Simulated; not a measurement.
WSeS, a slab with vacuum:

```
W Se S
1.0
     3.24783    0.00000    0.00000
    -1.62392    2.81270    0.00000
     0.00000    0.00000   22.77338
W Se S
2 2 2
Direct
  0.33333 0.66667 0.45132
  0.00000 0.00000 0.15055
  0.00000 0.00000 0.37720
  0.00000 0.00000 0.52538
  0.33333 0.66667 0.21810
  0.33333 0.66667 0.08305
```

Program: an electronic-structure code. Alike in all runs: task band structure; potentials or basis built-in PAW; no spin polarisation; cell as given.

Q: Order these runs on this cell by their band gap on the k mesh, lowest first.
A. level HSE06; k mesh 6 × 6 × 2; cutoff (eV) 420; smearing fixed; level hse06; run kind scf
B. level PBE0; k mesh 6 × 6 × 2; cutoff (eV) 420; smearing fixed; level pbe0; run kind scf
C. level r2SCAN; k mesh 9 × 9 × 2; cutoff (eV) 500; smearing fermi-dirac 0.05 eV; points for each segment of the path 14

A: C (0.88 eV), A (1.18 eV), B (1.83 eV).

Caveats: spin-orbit coupling is left out, which moves the levels of the heavy elements.

A k mesh can miss the band edges.

Not every run made on this cell is shown here.

Timing: 3 timed runs behind this (inputs of 6 atoms) needed 65 s to 2.2 min of wall time each, on 2 threads of AMD EPYC 7R13 (Zen 3) or Intel Xeon at 2.7 GHz, plus one NVIDIA H100 GPU for 2 of the runs. The hosts were shared, and the program was a development build.
